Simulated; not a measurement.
# SiO2 (I-42d): further runs

The runs below take SiO2 through relaxation of cell and atoms, with LDA, PBEsol.

Everything below comes from runs of the program. Logs are shortened: lines on timing, memory, paths and dates and some standing lists are left out, and cuts for length are marked.

### Step 1. The crystal as given

Symmetry: I-42d, No. 122, tetragonal system. Conventional cell: a = 4.955 Å, b = 4.955 Å, c = 7.311 Å, α = 90.00°, β = 90.00°, γ = 90.00°. Si (site symmetry -4) has 4 O at 1.61 Å as nearest neighbours. O (site symmetry 2) has 2 Si at 1.61 Å as nearest neighbours.

The cell comes from a database or a generator and needn't be the stable form of this composition.

### Step 2. Relaxation of cell and atoms, LDA

The input, input.yaml:

```yaml
crystal:
  lattice:
    - [-2.4772904627, 2.4772904627, 3.6556712422]
    - [2.4772904627, -2.4772904627, 3.6556712422]
    - [2.4772904627, 2.4772904627, -3.6556712422]
  atoms:
    - { symbol: Si, position: [0.75, 0.25, 0.5] }
    - { symbol: Si, position: [0.0, 0.0, 0.0] }
    - { symbol: O, position: [0.875, 0.02821387, 0.65321387] }
    - { symbol: O, position: [0.77821387, 0.125, 0.15321387] }
    - { symbol: O, position: [0.97178613, 0.625, 0.84678613] }
    - { symbol: O, position: [0.375, 0.22178613, 0.34678613] }
hamiltonian:
  xc: lda
  pseudopotentials: { kind: paw }
kpoints:
  mp_grid: { grid: [8, 8, 8] }
scf:
  occupations: { method: fermi_dirac, width: 0.05 }
output:
  forces: true
  stress: true
  eigenvalues: true
relax:
  f_tol: 0.01
  max_steps: 40
  cell: { stress_tol: 0.05 }
```

Potentials or basis: built-in PAW.

Launch:

```
$ dft run input.yaml --threads 2 --pin off --max-ram 5632MiB --backend cpu --events-out ev --progress --plain --runs-dir out
```

Output:

```text
Warning: RAYON_NUM_THREADS=2 ignored (pool sized by the plan → 2); use --threads N
Engine: dft, x86_64-unknown-linux-gnu
Pseudopotentials: kind: paw
Pseudopotential: Si, paw, valence charge 4, recommended cutoff 420 eV (normal), Si.paw
Pseudopotential: O, paw, valence charge 6, recommended cutoff 420 eV (normal), O.paw
Functional definition: SPW92
  exchange = slater_x
  correlation = pw_c
Crystal: 6 atoms, lattice volume = 89.739 Å³
Basis set: ecut = 420 eV, 1769 PW (Γ)
Bands: 22, of which v1, the nominal top of the filled ones, is band 16 counted from 1 (15 counted from 0)
Symmetry: 8 space group operations
Space group: I-42d (ITA 122), of the structure as read, at distance tolerance 4.5e-5 Å
k-points: 59 of 512 (time reversal used)
Non-local potential: Si, projectors of the file, l = 0: 2, l = 1: 2, l = 2: 2
Non-local potential: O, projectors of the file, l = 0: 2, l = 1: 2, l = 2: 1
PAW form: soft (Blöchl's): semilocal exchange-correlation on the pseudo side does not see the compensation charge
PAW frozen core: Si, regenerated for the run's functional, and the local potential with it (the file was generated under x = pbe(κ = 0.804, μ = 0.2195149727645171), c = pbe(β = 0.06672455060314922))
PAW frozen core: O, regenerated for the run's functional, and the local potential with it (the file was generated under x = pbe(κ = 0.804, μ = 0.2195149727645171), c = pbe(β = 0.06672455060314922))
PAW one-centre angular grid: Si, 110 points (default); XC on 64 Gauss nodes
PAW one-centre angular grid: O, 110 points (default); XC on 64 Gauss nodes
Initial density: superposition of atomic densities (neutral atoms: chi_scale 0, normalization atom), corrected by the library's trained network
Initial wavefunctions: pseudopotential atomic-orbital guess
Functional: x = slater, c = lda
SCF iter   1: F=—  HF=-3445.400254 eV  |F-HF|=—  |Δ(HF+E_count)|=         —  Δρ=1.15e-2  dr2=1.07e-1  ethr=1.77e-3  ⟨swp⟩=6.9  Hψ=7766  notcnv=0  defer=2
preconditioner: auto → none  [insulator: Δε(μ)=5.543 eV  Ē_g=16.264 eV  σ=0.050 eV  W_gap=1.00  n_scr=14 (ndim 8)  ℏωp=22.2 eV  f_vac=0.253  D(μ)=0.00/eV (n_scr^D=0)  ε∞_Penn≈2.9]
SCF iter   2: F=—  HF=-3445.374296 eV  |F-HF|=—  |Δ(HF+E_count)|=   2.60e-2  Δρ=5.60e-3  dr2=1.32e-2  ethr=3.34e-4  ⟨swp⟩=2.1  Hψ=2717  notcnv=0  defer=96
SCF iter   3: F=—  HF=-3445.369754 eV  |F-HF|=—  |Δ(HF+E_count)|=   4.54e-3  Δρ=1.36e-3  dr2=6.17e-4  ethr=4.13e-5  ⟨swp⟩=2.0  Hψ=2160  notcnv=0  defer=96
SCF iter   4: F=—  HF=-3445.369511 eV  |F-HF|=—  |Δ(HF+E_count)|=   2.43e-4  Δρ=9.22e-5  dr2=5.72e-6  ethr=1.93e-6  ⟨swp⟩=2.0  Hψ=2146  notcnv=0  defer=96
SCF iter   5: F=—  HF=-3445.369507 eV  |F-HF|=—  |Δ(HF+E_count)|=   3.34e-6  Δρ=2.31e-5  dr2=1.81e-7  ethr=1.79e-8  ⟨swp⟩=2.9  Hψ=2194  notcnv=0  defer=96
SCF iter   6: F=-3445.369507 eV  HF=-3445.369507 eV  |F-HF|=1.86e-9  |Δ(HF+E_count)|=   1.79e-9  Δρ=2.92e-6  dr2=3.48e-9  ethr=3.13e-10  ⟨swp⟩=9.8  Hψ=6051  notcnv=0
SCF 1 converged in 6 iterations: F = -3445.369507 eV  dr2 = 3.48e-9
relax step   1: F+E_penalty+E_count = -3445.36950726 eV  Δ(F+E_penalty+E_count) = +0.000e0 eV  max|allowed force component| = 9.398e-2 eV/Å  Δτ_max = 0.0000 Å  P = -1.525 GPa  Ω = 89.739 Å³  (6 SCF iters, dr2 threshold 1.00e-7 eV, accepted)
Crystal: 6 atoms, lattice volume = 89.324 Å³
Basis set: ecut = 420 eV, 1753 PW (Γ)
Initial density: handed on by an earlier stage of this run
Initial wavefunctions: those handed on with the density
iter 1 solved again at ethr=2.66e-6 eV; its pass at ethr=3.10e-3 eV (dr2=8.53e-4 eV) is discarded
SCF iter   1: F=—  HF=-3445.374397 eV  |F-HF|=—  |Δ(HF+E_count)|=         —  Δρ=9.55e-4  dr2=7.36e-4  ethr=2.66e-6  ⟨swp⟩=1.7  Hψ=6280  notcnv=0
preconditioner: auto → none  [insulator: Δε(μ)=5.734 eV  Ē_g=16.432 eV  σ=0.050 eV  W_gap=1.00  n_scr=14 (ndim 8)  ℏωp=22.2 eV  f_vac=0.241  D(μ)=0.00/eV (n_scr^D=0)  ε∞_Penn≈2.8]
SCF iter   2: F=—  HF=-3445.374173 eV  |F-HF|=—  |Δ(HF+E_count)|=   2.25e-4  Δρ=4.71e-4  dr2=1.02e-4  ethr=2.30e-6  ⟨swp⟩=2.0  Hψ=2160  notcnv=0
SCF iter   3: F=—  HF=-3445.374142 eV  |F-HF|=—  |Δ(HF+E_count)|=   3.09e-5  Δρ=1.25e-4  dr2=8.50e-6  ethr=3.19e-7  ⟨swp⟩=2.0  Hψ=2006  notcnv=0
SCF iter   4: F=-3445.374138 eV  HF=-3445.374138 eV  |F-HF|=6.93e-8  |Δ(HF+E_count)|=   3.32e-6  Δρ=2.35e-5  dr2=2.26e-7  ethr=1.87e-9  ⟨swp⟩=5.0  Hψ=7028  notcnv=0
SCF 2 converged in 4 iterations: F = -3445.374138 eV  dr2 = 2.26e-7
relax step   2: F+E_penalty+E_count = -3445.37413840 eV  Δ(F+E_penalty+E_count) = -4.631e-3 eV  max|allowed force component| = 4.849e-2 eV/Å  Δτ_max = 0.0008 Å  P = -0.802 GPa  Ω = 89.324 Å³  energy of the carried Pulay correction = +1.838e-3 eV  (4 SCF iters, dr2 threshold 6.00e-7 eV, accepted)
Crystal: 6 atoms, lattice volume = 88.862 Å³
Basis set: ecut = 420 eV, 1745 PW (Γ)
iter 1 solved again at ethr=3.39e-6 eV; its pass at ethr=3.10e-3 eV (dr2=1.08e-3 eV) is discarded
SCF iter   1: F=—  HF=-3445.377574 eV  |F-HF|=—  |Δ(HF+E_count)|=         —  Δρ=1.08e-3  dr2=9.37e-4  ethr=3.39e-6  ⟨swp⟩=1.7  Hψ=6260  notcnv=0
preconditioner: auto → none  [insulator: Δε(μ)=5.761 eV  Ē_g=16.476 eV  σ=0.050 eV  W_gap=1.00  n_scr=14 (ndim 8)  ℏωp=22.3 eV  f_vac=0.241  D(μ)=0.00/eV (n_scr^D=0)  ε∞_Penn≈2.8]
SCF iter   2: F=—  HF=-3445.377289 eV  |F-HF|=—  |Δ(HF+E_count)|=   2.85e-4  Δρ=5.36e-4  dr2=1.29e-4  ethr=2.93e-6  ⟨swp⟩=2.0  Hψ=2160  notcnv=0
SCF iter   3: F=—  HF=-3445.377248 eV  |F-HF|=—  |Δ(HF+E_count)|=   4.13e-5  Δρ=1.46e-4  dr2=1.12e-5  ethr=4.03e-7  ⟨swp⟩=2.0  Hψ=2006  notcnv=0
SCF iter   4: F=-3445.377243 eV  HF=-3445.377243 eV  |F-HF|=9.28e-8  |Δ(HF+E_count)|=   4.28e-6  Δρ=2.77e-5  dr2=3.13e-7  ethr=1.87e-9  ⟨swp⟩=5.0  Hψ=7203  notcnv=0
SCF 3 converged in 4 iterations: F = -3445.377243 eV  dr2 = 3.13e-7
relax step   3: F+E_penalty+E_count = -3445.37724323 eV  Δ(F+E_penalty+E_count) = -3.105e-3 eV  max|allowed force component| = 2.867e-3 eV/Å  Δτ_max = 0.0010 Å  P = +0.013 GPa  Ω = 88.862 Å³  energy of the carried Pulay correction = +3.892e-3 eV  (4 SCF iters, dr2 threshold 6.00e-7 eV, accepted)
[... 10 lines left out ...]
relax step   4: F+E_penalty+E_count = -3445.37355068 eV  Δ(F+E_penalty+E_count) = +3.693e-3 eV  max|allowed force component| = 2.918e-3 eV/Å  Δτ_max = 0.0000 Å  P = -0.056 GPa  Ω = 88.862 Å³  stress off target by 5.58e-2 GPa  SCF on the basis re-selected at this cell (its energy is not comparable with the rows above)  (6 SCF iters)
[... 9 lines left out ...]
relax step   5: F+E_penalty+E_count = -3445.37378503 eV  Δ(F+E_penalty+E_count) = -2.343e-4 eV  max|allowed force component| = 6.772e-3 eV/Å  Δτ_max = 0.0004 Å  P = +0.008 GPa  Ω = 88.813 Å³  energy of the carried Pulay correction = +2.194e-4 eV  (4 SCF iters, dr2 threshold 7.77e-9 eV, accepted)
iter 1 solved again at ethr=1.75e-7 eV; its pass at ethr=3.10e-3 eV (dr2=5.60e-5 eV) is discarded
SCF iter   1: F=—  HF=-3445.373597 eV  |F-HF|=—  |Δ(HF+E_count)|=         —  Δρ=6.84e-6  dr2=9.39e-9  ethr=1.75e-7  ⟨swp⟩=3.1  Hψ=11432  notcnv=0
eigensolver tolerance schedule: the retry pair's looser diagonalisation over-reported the residual by 5962.96 of it (diagonalisation noise at 0.51 of the residual, at the tolerance the schedule requests for it); recorded, not acted on — ethr = c·dr2/N_el stays at c = 1.0e-1
preconditioner: auto → none  [insulator: Δε(μ)=5.749 eV  Ē_g=16.467 eV  σ=0.050 eV  W_gap=1.00  n_scr=14 (ndim 8)  ℏωp=22.3 eV  f_vac=0.241  D(μ)=0.00/eV (n_scr^D=0)  ε∞_Penn≈2.8]
SCF iter   2: F=—  HF=-3445.373596 eV  |F-HF|=—  |Δ(HF+E_count)|=   9.71e-7  Δρ=3.26e-6  dr2=3.76e-9  ethr=2.94e-11  ⟨swp⟩=3.1  Hψ=2851  notcnv=0
SCF iter   3: F=—  HF=-3445.373596 eV  |F-HF|=—  |Δ(HF+E_count)|=  4.48e-10  Δρ=1.62e-6  dr2=6.12e-10  ethr=1.17e-11  ⟨swp⟩=2.0  Hψ=2002  notcnv=0
SCF iter   4: F=-3445.373596 eV  HF=-3445.373596 eV  |F-HF|=1.55e-11  |Δ(HF+E_count)|=  1.21e-10  Δρ=2.09e-7  dr2=2.00e-11  ethr=1.00e-12  ⟨swp⟩=4.5  Hψ=6348  notcnv=0
SCF 6 converged in 4 iterations: F = -3445.373596 eV  dr2 = 2.00e-11
relax step   6: F+E_penalty+E_count = -3445.37359589 eV  Δ(F+E_penalty+E_count) = +1.891e-4 eV  max|allowed force component| = 6.785e-3 eV/Å  Δτ_max = 0.0000 Å  P = +0.006 GPa  Ω = 88.813 Å³  stress off target by 6.58e-3 GPa  SCF on the basis re-selected at this cell (its energy is not comparable with the rows above)  (4 SCF iters)
basis re-selected at this cell: Δ(F+E_penalty+E_count) = +1.891e-4 eV, ΔP = -0.002 GPa vs the last step (what re-selecting the basis moved, of the pressure what is left beyond the Pulay correction that the steps carried, after the strain that the cell walked since its last selection, with what the two solves' SCF thresholds leave and, on support functions, any second-order correction that the steps lacked; it is no measure of the basis error at this ecutwfc). This SCF's stress stands 6.58e-3 GPa from its target on what of the cell is left free (relax.cell.stress_tol is 5.00e-2 GPa) and its largest allowed force component is 6.78e-3 eV/Å (relax.f_tol is 1.00e-2 eV/Å): within both
SCF converged after 4 iterations
Free energy (F): -3445.373596 eV
Harris-Foulkes:  -3445.373596 eV  (|F-HF|=1.55e-11)
Internal energy: -3445.373596 eV  (E = F + TS)
E sigma→0 (E₀):  -3445.373596 eV
Fermi energy:    3.491555 eV
--- Per-component energies (eV) ---
  E_band       = -195.941882
  E_kinetic    = 801.576717
  E_local      = -2341.208815  (includes V_loc(G=0)·N_el)
  E_nonlocal   = 251.310687
  E_hartree    = 860.714503
  E_xc         = -401.517243
  E_vxc        = -469.856281  (∫ρ·V_xc dr)
  E_paw        = -1566.272774  (= ΣΔE_a)
  E_vpaw       = -159.204023  (= ΣTr[D̂ρ^β])
  E_aug_tail   = 0.010675  (compensation charges beyond the density's cutoff)
  E_ewald      = -1050.543693
  E_core_change = 0.556347  (= ΣΔE_core)
  E_smearing   = -0.000000  (= −TS)
  E_closure    = 0.000000  (closes the sum)
  Σ components = -3445.373596   (vs F -3445.373596, Δ=0.00e0)
--- Forces (eV/Å), atoms counted from 1 ---
  atom   1  Si     0.00000000     0.00000000     0.00000000
  atom   2  Si     0.00000000    -0.00000000     0.00000000
  atom   3  O     -0.00678450     0.00000000    -0.00000000
  atom   4  O     -0.00000000    -0.00678450    -0.00000000
  atom   5  O     -0.00000000     0.00678450    -0.00000000
  atom   6  O      0.00678450     0.00000000    -0.00000000
  max |Σ_I F_I| component: 1.82e-17 eV/Å
--- Stress (GPa, compression-positive) ---
        0.006580       0.000000       0.000000
        0.000000       0.006580       0.000000
       -0.000000       0.000000       0.003864
  P = ⅓ Tr σ = 0.0057 GPa (0.057 kbar)
--- Band table (eV; the first three rows and the last of 59) ---
  k-point 0: bands = ["-18.4831", "-16.3010", "-16.3010", "-16.2376", "-8.7506", "-5.0554", "-5.0554", "-4.7833", "-2.0599", "-1.6286", "-1.1024", "-1.1024", "-1.0453", "-0.1575", "0.5305", "0.5305", "6.2796", "9.1679", "11.0552", "11.0552", "11.1722", "12.2672"]
  k-point 1: bands = ["-18.4171", "-16.4128", "-16.3055", "-16.2464", "-8.5840", "-5.1929", "-4.9746", "-4.6947", "-2.1041", "-1.5730", "-1.2926", "-1.1139", "-1.1044", "-0.1334", "0.4823", "0.4840", "6.6129", "9.3727", "10.5370", "10.8992", "11.7050", "11.9914"]
  k-point 2: bands = ["-18.2243", "-16.7101", "-16.3153", "-16.2697", "-8.1263", "-5.5387", "-4.7606", "-4.5267", "-2.2210", "-1.6727", "-1.4598", "-1.2896", "-1.0848", "-0.1195", "0.3587", "0.3745", "7.4744", "9.8448", "10.2100", "10.6055", "11.7619", "11.9835"]
  k-point 58: bands = ["-17.5261", "-17.5261", "-16.3389", "-16.3389", "-6.5653", "-6.5653", "-4.4531", "-4.4531", "-2.0331", "-2.0331", "-1.6038", "-1.6038", "-0.9674", "-0.9674", "0.2059", "0.2059", "9.2527", "9.2527", "10.6176", "10.6176", "12.1219", "12.1219"]
--- Relaxed structure (4 steps of the walk, 4 accepted, 2 SCFs on fresh bases) ---
  F+E_penalty+E_count = -3445.37359589 eV   max|allowed force component| = 6.785e-3 eV/Å   (the final SCF, on the basis selected at the relaxed cell)
  cell:  # Å, volume = 88.8127 Å³
    - [-2.4687782726140615, 2.4687782726140615, 3.642931718151508]
    - [2.4687782726140615, -2.4687782726140615, 3.642931718151508]
    - [2.4687782726140615, 2.4687782726140615, -3.642931718151508]
  atoms:
    - { symbol: Si, position: [0.75, 0.25, 0.5] }
    - { symbol: Si, position: [3.64713716057286e-21, 7.294274321145689e-21, 1.094141148171855e-20] }
    - { symbol: O, position: [0.875, 0.027783118947496327, 0.6527831189474963] }
    - { symbol: O, position: [0.7777831189474964, 0.125, 0.15278311894749624] }
    - { symbol: O, position: [0.9722168810525037, 0.625, 0.8472168810525037] }
    - { symbol: O, position: [0.375, 0.22221688105250376, 0.3472168810525037] }
```

Wall time 49 s (2 threads of Intel Xeon at 2.70GHz, shared host); peak memory 0.41 GiB.

What came out:

```yaml
Free_energy: -3445.3736 eV
Relaxed_volume: 14.80 Å³/atom
Relaxed_cell: a = 5.046 Å, b = 5.046 Å, c = 5.046 Å, α = 121.42°, β = 121.42°, γ = 87.57°
Space_group_after_relaxing_to_0.05_Å: I-42d (No. 122)
Energy_gained_by_relaxing: 0.7 meV/atom
Ionic_steps: 6
Pressure_after_relaxing: 0.0 GPa
Largest_force_after_relaxing: 0.007 eV/Å
Band_gap_on_the_k_mesh: 5.75 eV, direct
```

Forces on the atoms (eV/Å):
```
Si   0.000  0.000  0.000
Si   0.000  0.000  0.000
O   -0.007  0.000  0.000
O    0.000 -0.007  0.000
O    0.000  0.007  0.000
O    0.007  0.000  0.000
```

Step by step:
```
step  energy change (eV)  largest force (eV/Å)  volume (Å³)
   1              0.0000                0.0940        89.74
   2             -0.0046                0.0485        89.32
   3             -0.0077                0.0029        88.86
   4             -0.0040                0.0029        88.86
   5             -0.0043                0.0068        88.81
   6             -0.0041                0.0068        88.81
```

Final structure:
```cif
data_structure
_symmetry_space_group_name_H-M 'P 1'
_symmetry_Int_Tables_number 1
_cell_length_a 5.0459
_cell_length_b 5.0459
_cell_length_c 5.0459
_cell_angle_alpha 121.415
_cell_angle_beta 121.415
_cell_angle_gamma 87.566
_cell_volume 88.81
loop_
_atom_site_label
_atom_site_type_symbol
_atom_site_fract_x
_atom_site_fract_y
_atom_site_fract_z
_atom_site_occupancy
Si1 Si 0.75000 0.25000 0.50000 1
Si2 Si 0.00000 0.00000 0.00000 1
O1 O 0.87500 0.02778 0.65278 1
O2 O 0.77778 0.12500 0.15278 1
O3 O 0.97222 0.62500 0.84722 1
O4 O 0.37500 0.22222 0.34722 1
```

Levels at points of the mesh, in eV from the valence-band top:
```csv
k point,band 12,band 13,band 14,band 15,band 16,band 17,band 18,band 19,band 20,band 21
"(0.00, 0.00, 0.00)",-1.63,-1.58,-0.69,0.00,0.00,5.75,8.64,10.52,10.52,10.64
"(0.00, 0.00, -0.50)",-2.13,-1.00,-1.00,-0.34,-0.34,8.95,8.95,10.11,10.11,11.01
"(0.00, -0.50, 0.00)",-1.66,-1.53,-0.79,-0.50,-0.14,8.14,8.72,9.49,10.09,10.69
"(-0.50, -0.50, -0.50)",-2.13,-1.50,-1.50,-0.32,-0.32,8.72,8.72,10.09,10.09,11.59
```

Caveat: the plane-wave basis is chosen anew once the cell has moved, so the energies of steps on either side of that aren't comparable; the pressure holds a Pulay correction of +0.7 GPa for the finite cutoff; the PAW data sets come from PBE, with cores solved anew for the run's functional, which leaves a small shift of forces and pressure. As with any semilocal functional, this LDA gap is likely too small.

### Step 3. Relaxation of cell and atoms, PBEsol

Changes to input.yaml since step 2:

```diff
@@ -13,3 +13,3 @@
 hamiltonian:
-  xc: lda
+  xc: pbesol
   pseudopotentials: { kind: paw }
```

Potentials or basis: built-in PAW.

Launch:

```
$ dft run input.yaml --threads 2 --pin off --max-ram 5632MiB --backend cpu --events-out ev --progress --plain --runs-dir out
```

It took 51 s on 2 threads of Intel Xeon at 2.70GHz, shared host; peak memory 0.43 GiB.

The run converged. Its results:

| Quantity | Value |
| --- | --- |
| Free energy | -3493.2471 eV |
| Relaxed volume | 15.17 Å³/atom |
| Relaxed cell | a = 5.086 Å, b = 5.086 Å, c = 5.086 Å, α = 121.37°, β = 121.37°, γ = 87.65° |
| Space group after relaxing (to 0.05 Å) | I-42d (No. 122) |
| Energy gained by relaxing | 1.4 meV/atom |
| Ionic steps | 6 |
| Pressure after relaxing | 0.0 GPa |
| Band gap on the k mesh | 5.82 eV, direct |

The path:
```csv
step,energy change (eV),largest force (eV/Å),volume (Å³)
1,0.0000,0.1461,89.74
2,-0.0038,0.0791,90.33
3,-0.0038,0.0073,90.98
4,-0.0084,0.0074,90.98
5,-0.0082,0.0001,91.05
6,-0.0084,0.0001,91.05
```

Final structure:
```
CELL_PARAMETERS angstrom
-2.49045 2.49045 3.66981
2.49045 -2.49045 3.66981
2.49045 2.49045 -3.66981
ATOMIC_POSITIONS crystal
Si 0.75000 0.25000 0.50000
Si 0.00000 0.00000 0.00000
O 0.87500 0.02860 0.65360
O 0.77860 0.12500 0.15360
O 0.97140 0.62500 0.84640
O 0.37500 0.22140 0.34640
```

Levels at points of the mesh, in eV from the valence-band top:
| k point | band 13 | band 14 | band 15 | band 16 | band 17 | band 18 | band 19 | band 20 |
| --- | --- | --- | --- | --- | --- | --- | --- | --- |
| (0.00, 0.00, 0.00) | -1.53 | -0.70 | 0.00 | 0.00 | 5.82 | 8.67 | 10.41 | 10.41 |
| (0.00, 0.00, -0.50) | -0.97 | -0.97 | -0.34 | -0.34 | 9.01 | 9.01 | 10.05 | 10.05 |
| (0.00, -0.50, 0.00) | -1.49 | -0.79 | -0.49 | -0.14 | 8.04 | 8.93 | 9.63 | 10.04 |
| (-0.50, -0.50, -0.50) | -1.47 | -1.47 | -0.32 | -0.32 | 8.81 | 8.81 | 10.12 | 10.12 |

Caveat: the plane-wave basis is chosen anew once the cell has moved, so the energies of steps on either side of that aren't comparable; the pressure holds a Pulay correction of +0.5 GPa for the finite cutoff; the PAW data sets come from PBE, with cores solved anew for the run's functional, which leaves a small shift of forces and pressure. As with any semilocal functional, this PBEsol gap is likely too small.
